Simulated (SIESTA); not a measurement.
**TiRh under changes of volume**

One of the cells (15.116 Å³/atom); the others are scaled copies at fixed shape and fractional positions:

```
CELL_PARAMETERS angstrom
3.11520 0.00000 0.00000
0.00000 3.11520 0.00000
0.00000 0.00000 3.11520
ATOMIC_POSITIONS crystal
Rh 0.00000 0.00000 0.00000
Ti 0.50000 0.50000 0.50000
```

The cell comes from a database or a generator and needn't be the stable form of this composition.

```yaml
Program: SIESTA 5.4.2
Functional: LDA
Potentials_or_basis: PseudoDojo 0.4 standard (LDA files)
Basis: DZP (energy shift 0.003 Ry; two zetas on semicore shells)
Grid_cutoff: 800 Ry
Energy_shift: 0.003 Ry
k_mesh: 9 × 9 × 9
Occupations: fermi-dirac, width 0.05 eV
Spin: no spin polarisation
```

```csv
volume (Å³/atom),energy over the lowest point (meV/atom),pressure (GPa)
14.209,0.00,-0.1
14.511,4.51,-4.6
14.813,17.21,-8.7
15.116,?,?
15.418,63.37,-15.4
15.720,95.37,-18.4
16.023,132.25,-20.8
```

Problem. What does the run at 15.116 Å³/atom give?

Solution. Energy over the lowest point 37.16 meV/atom; pressure -12.3 GPa.

Worked out: A Birch-Murnaghan fit of order 3 (a polynomial in V^(-2/3)) to the other rows has its minimum at 14.21 Å³/atom, just outside them, with B0 = V·E''(V) = 231 GPa and B' = 4.9. It gives 37.15 meV/atom at 15.116 Å³/atom, against the run's 37.16, and -dE/dV = -12.3 GPa, against -12.3.

Energies are extrapolated to zero smearing.

Caveats: the basis of atomic orbitals isn't converged, which shifts pressures, moduli and gaps.

Run times: 7 timed runs behind this (LDA single point; inputs of 2 atoms) took 70 to 85 s of wall time each (median 79 s), on one thread of Arm Neoverse V2. Launch command of the longest: `siesta < TiRh.fdf > TiRh.out 2>&1`. The hosts were shared with other jobs.
